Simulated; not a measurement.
**LiMnO2: which order of the moments lies lowest**

Aim: on the cell as deposited in COD of LiMnO2, held fixed, start PBE+U from several patterns of moments and compare where they end.

Program: an electronic-structure code. Level of theory: DFT, PBE+U, plane waves, PAW. These are calculated values, not measurements.

### Step 1. Starting point

The structure is orthorhombic, space group Pmmn (No. 59). Conventional cell: a = 2.808 Å, b = 4.574 Å, c = 5.752 Å, α = 90.00°, β = 90.00°, γ = 90.00°. Li (site symmetry mm2) is surrounded by 6 O at 2.04 to 2.29 Å. Around Mn (site symmetry mm2) lie 4 O at 1.90 to 1.95 Å. O (site symmetry mm2) has 2 Mn at 1.90 Å and 4 Li at 2.04 to 2.29 Å as nearest neighbours. O (site symmetry mm2) is surrounded by 2 Mn at 1.95 Å and 2 Li at 2.16 Å.

Coordinates:

```
CELL_PARAMETERS angstrom
2.80800 0.00000 0.00000
0.00000 4.57400 0.00000
0.00000 0.00000 5.75200
ATOMIC_POSITIONS crystal
Li 0.00000 0.00000 0.11610
Li 0.50000 0.50000 0.88390
Mn 0.00000 0.00000 0.63477
Mn 0.50000 0.50000 0.36523
O 0.00000 0.50000 0.14230
O 0.50000 0.00000 0.85770
O 0.00000 0.50000 0.59930
O 0.50000 0.00000 0.40070
```

### Step 2. Start: parallel

Contents of input.yaml:

```yaml
crystal:
  lattice:
    - [2.808, 0.0, 0.0]
    - [0.0, 4.574, 0.0]
    - [0.0, 0.0, 5.752]
  atoms:
    - { symbol: Li, position: [0.0, 0.0, 0.1161] }
    - { symbol: Li, position: [0.5, 0.5, 0.8839] }
    - { symbol: Mn, position: [0.0, 0.0, 0.63477], spin: 4.5 }
    - { symbol: Mn, position: [0.5, 0.5, 0.36523], spin: 4.5 }
    - { symbol: O, position: [0.0, 0.5, 0.1423] }
    - { symbol: O, position: [0.5, 0.0, 0.8577] }
    - { symbol: O, position: [0.0, 0.5, 0.5993] }
    - { symbol: O, position: [0.5, 0.0, 0.4007] }
  symmetry: { tolerance: 0.0003 }
hamiltonian:
  xc: pbe
  pseudopotentials: { kind: paw, paw: { folder: soft_1 } }
  hubbard: { sites: [{ species: Mn, l: d, u_eff: 4.0 }] }
basis:
  ecutwfc: 420
magnetization:
  spin_polarized: true
scf:
  occupations: { method: fermi_dirac, width: 0.05 }
kpoints:
  mp_grid: { grid: [8, 5, 4], shift: [0, 0, 0] }
output:
  forces: true
  stress: true
  eigenvalues: true
  write_density: true
  write_potential: true
  elf: true
  volumetric_format: npy
```

Launch:

```
$ dft run input.yaml --threads 2 --pin off --max-ram 5120MiB --backend cpu --events-out ev --progress --plain --runs-dir out
```

What it wrote, cut to the lines that bear on the results:

```text
Li: projections on atomic orbitals take those of the free atom 1s2 2s1, of charge +0.00 (hamiltonian.pseudopotentials.projection_atoms); the dataset's partial waves leave at most 9.1e-11 of an orbital's norm unspanned inside its sphere
Mn: projections on atomic orbitals take those of the free atom [Ne] 3s2 3p6 3d5 4s2, of charge +0.00 (hamiltonian.pseudopotentials.projection_atoms); the dataset's partial waves leave at most 9.1e-7 of an orbital's norm unspanned inside its sphere
O: projections on atomic orbitals take those of the free atom [He] 2s2 2p4, of charge +0.00 (hamiltonian.pseudopotentials.projection_atoms); the dataset's partial waves leave at most 1.9e-8 of an orbital's norm unspanned inside its sphere
[...]
Pseudopotentials: kind: paw
Pseudopotential: Li, paw, valence charge 3, recommended cutoff 420 eV (normal), <dir>
Pseudopotential: Mn, paw, valence charge 15, recommended cutoff 420 eV (normal), <dir>
Pseudopotential: O, paw, valence charge 6, recommended cutoff 420 eV (normal), <dir>
Functional definition: PBE
[...]
Crystal: 8 atoms, lattice volume = 73.877 Å³
Basis set: ecut = 420 eV, 1437 PW (Γ), exchange–correlation on 40×64×80 points (8 copies of the dense FFT grid, shifted against one another)
Bands: 43, of which v1, the nominal top of the filled ones, is band 30 counted from 1 (29 counted from 0)
Symmetry: 8 space group operations
Space group: Pmmn (ITA 59), of the structure as read, at distance tolerance 1.3e-3 Å
Magnetic group: BNS 59.405 (UNI 503), of the structure as read, at distance tolerance 1.3e-3 Å
[...]
WARN: an SCF from antiferromagnetic starting moments (0.00, 0.00, -4.50, 4.50, 0.00, 0.00, 0.00, 0.00 Bohr magnetons, atom by atom) was not made, by what the run has read of turns of its moments that order reads lower: the deck asks for what bars it, or types moments that do [...]
SCF converged after 23 iterations
an eigenvalue changed by more than its tolerance at an iteration that met the thresholds in force, so the SCF went on 1 time: the last check found none over its tolerance
Magnetization: 8.0000 μB (34.0000 up, 26.0000 down)
Absolute magnetization: 8.2751 μB (∫|ρ↑−ρ↓|, with the PAW one-centre terms)
Spin contamination: 0.1058 ħ² per cell (⟨S²⟩ above its minimum at these occupations)
[...]
Free energy (F): -10478.038239 eV
[...]
E sigma→0 (E₀):  -10478.038238 eV
Entropy (-TS):   -0.000001 eV (-0.000 meV/atom)
Fermi energy:    9.999396 eV
[...]
--- Forces (eV/Å), atoms counted from 1 ---
  atom   1  Li     0.00000000     0.00000000     0.01468953
  atom   2  Li     0.00000000    -0.00000000    -0.01468953
  atom   3  Mn     0.00000000     0.00000000     0.02452776
  atom   4  Mn     0.00000000    -0.00000000    -0.02452776
  atom   5  O      0.00000000    -0.00000000    -0.61034994
  atom   6  O      0.00000000     0.00000000     0.61034994
  atom   7  O      0.00000000     0.00000000     0.38278206
  atom   8  O      0.00000000    -0.00000000    -0.38278206
[...]
--- Stress (GPa, compression-positive) ---
       10.549352       0.000000      -0.000000
        0.000000       6.389432       0.000000
       -0.000000       0.000000       7.871312
  P = ⅓ Tr σ = 8.2700 GPa (82.700 kbar)
--- Band table (eV; the first three rows and the last of 90) ---
[...]
Occupation matrices written to <dir>
```

Wall time 16 s (2 threads of Intel Xeon 6975P-C (Granite Rapids), shared host); peak memory 0.61 GiB.

### Step 3. Start: signs +−

Edit input.yaml of step 2 so:

```diff
@@ -9,3 +9,3 @@
     - { symbol: Mn, position: [0.0, 0.0, 0.63477], spin: 4.5 }
-    - { symbol: Mn, position: [0.5, 0.5, 0.36523], spin: 4.5 }
+    - { symbol: Mn, position: [0.5, 0.5, 0.36523], spin: -4.5 }
     - { symbol: O, position: [0.0, 0.5, 0.1423] }
@@ -31,5 +31 @@
   eigenvalues: true
-  write_density: true
-  write_potential: true
-  elf: true
-  volumetric_format: npy
```

Launch:

```
$ dft run input.yaml --threads 2 --pin off --max-ram 5120MiB --backend cpu --events-out ev --progress --plain --runs-dir out
```

What it wrote, cut to the lines that bear on the results:

```text
Li: projections on atomic orbitals take those of the free atom 1s2 2s1, of charge +0.00 (hamiltonian.pseudopotentials.projection_atoms); the dataset's partial waves leave at most 9.1e-11 of an orbital's norm unspanned inside its sphere
Mn: projections on atomic orbitals take those of the free atom [Ne] 3s2 3p6 3d5 4s2, of charge +0.00 (hamiltonian.pseudopotentials.projection_atoms); the dataset's partial waves leave at most 9.1e-7 of an orbital's norm unspanned inside its sphere
O: projections on atomic orbitals take those of the free atom [He] 2s2 2p4, of charge +0.00 (hamiltonian.pseudopotentials.projection_atoms); the dataset's partial waves leave at most 1.9e-8 of an orbital's norm unspanned inside its sphere
[...]
[... 2 set-up lines as earlier in the session ...]
[...]
Free energy (F): -10478.064587 eV
[...]
E sigma→0 (E₀):  -10478.064587 eV
Entropy (-TS):   -0.000000 eV (-0.000 meV/atom)
Fermi energy:    9.936944 eV
[...]
--- Forces (eV/Å), atoms counted from 1 ---
  atom   1  Li     0.00000000     0.00000000     0.01414013
  atom   2  Li     0.00000000    -0.00000000    -0.01414000
  atom   3  Mn     0.00000000    -0.00000000    -0.08953493
  atom   4  Mn     0.00000000     0.00000000     0.08953467
  atom   5  O      0.00000000    -0.00000000    -0.59246808
  atom   6  O      0.00000000     0.00000000     0.59246814
  atom   7  O      0.00000000     0.00000000     0.37537938
  atom   8  O      0.00000000    -0.00000000    -0.37537940
[...]
--- Stress (GPa, compression-positive) ---
        9.934074       0.000000      -0.000000
        0.000000       6.429908       0.000000
       -0.000000       0.000000       7.245624
  P = ⅓ Tr σ = 7.8699 GPa (78.699 kbar)
--- Band table (eV; the first three rows and the last of 90) ---
[...]
Occupation matrices written to <dir>
```

Wall time 16 s (2 threads of Intel Xeon 6975P-C (Granite Rapids), shared host); peak memory 0.56 GiB.

### Step 4. Start: no spin

Edit input.yaml of step 3 so:

```diff
@@ -8,4 +8,4 @@
     - { symbol: Li, position: [0.5, 0.5, 0.8839] }
-    - { symbol: Mn, position: [0.0, 0.0, 0.63477], spin: 4.5 }
-    - { symbol: Mn, position: [0.5, 0.5, 0.36523], spin: -4.5 }
+    - { symbol: Mn, position: [0.0, 0.0, 0.63477] }
+    - { symbol: Mn, position: [0.5, 0.5, 0.36523] }
     - { symbol: O, position: [0.0, 0.5, 0.1423] }
@@ -22,3 +22,3 @@
 magnetization:
-  spin_polarized: true
+  spin_polarized: false
 scf:
```

Launch:

```
$ dft run input.yaml --threads 2 --pin off --max-ram 5120MiB --backend cpu --events-out ev --progress --plain --runs-dir out
```

What it wrote, cut to the lines that bear on the results:

```text
Li: projections on atomic orbitals take those of the free atom 1s2 2s1, of charge +0.00 (hamiltonian.pseudopotentials.projection_atoms); the dataset's partial waves leave at most 9.1e-11 of an orbital's norm unspanned inside its sphere
Mn: projections on atomic orbitals take those of the free atom [Ne] 3s2 3p6 3d5 4s2, of charge +0.00 (hamiltonian.pseudopotentials.projection_atoms); the dataset's partial waves leave at most 9.1e-7 of an orbital's norm unspanned inside its sphere
O: projections on atomic orbitals take those of the free atom [He] 2s2 2p4, of charge +0.00 (hamiltonian.pseudopotentials.projection_atoms); the dataset's partial waves leave at most 1.9e-8 of an orbital's norm unspanned inside its sphere
[...]
[... 2 set-up lines as earlier in the session ...]
[...]
SCF converged after 17 iterations
Free energy (F): -10472.073989 eV
[...]
E sigma→0 (E₀):  -10472.072864 eV
Entropy (-TS):   -0.002250 eV (-0.281 meV/atom)
Fermi energy:    9.342452 eV
[...]
--- Forces (eV/Å), atoms counted from 1 ---
  atom   1  Li     0.00000000    -0.00000000    -0.00348713
  atom   2  Li     0.00000000     0.00000000     0.00348713
  atom   3  Mn     0.00000000    -0.00000000    -0.07051083
  atom   4  Mn     0.00000000     0.00000000     0.07051083
  atom   5  O      0.00000000    -0.00000000    -0.20164074
  atom   6  O      0.00000000     0.00000000     0.20164074
  atom   7  O      0.00000000     0.00000000     0.38451860
  atom   8  O      0.00000000    -0.00000000    -0.38451860
[...]
--- Stress (GPa, compression-positive) ---
        1.481133       0.000000      -0.000000
        0.000000     -16.107869      -0.000000
       -0.000000      -0.000000       3.196881
  P = ⅓ Tr σ = -3.8100 GPa (-38.100 kbar)
--- Band table (eV; the first three rows and the last of 45) ---
[...]
Occupation matrices written to <dir>
```

Run time: 5.1 s. Hardware: 2 threads of Intel Xeon 6975P-C (Granite Rapids), shared host; peak memory 0.51 GiB.

### Step 5. The orders side by side

Signs and moments follow the atoms Mn3, Mn4; moments are those inside the atoms' spheres.

| pattern at the start | moments at the end (μB) | net moment (μB/cell) | above the lowest (meV/atom) | gap on the mesh (eV) | pressure (GPa) |
| --- | --- | --- | --- | --- | --- |
| parallel | +3.30, +3.30 | 8.00 | 3.3 | 1.14 | 8.3 |
| signs +− | +3.29, -3.29 | 0.00 | 0.0 | 1.50 | 7.9 |
| no spin | none | 0.00 | 749.0 | 0.12 | -3.8 |

**Reading.** The lowest end, reached from «signs +−», has moments +3.29, -3.29 μB; the next state with moments, from «parallel», lies 3.3 meV/atom higher. Letting moments form gains 749 meV/atom against the run without spin. The lowest state stands under 7.9 GPa at this fixed cell, so relaxing could change the energy differences. Forces reach 0.6 eV/Å, as the atoms aren't relaxed. Only collinear patterns that fit this cell were tried.
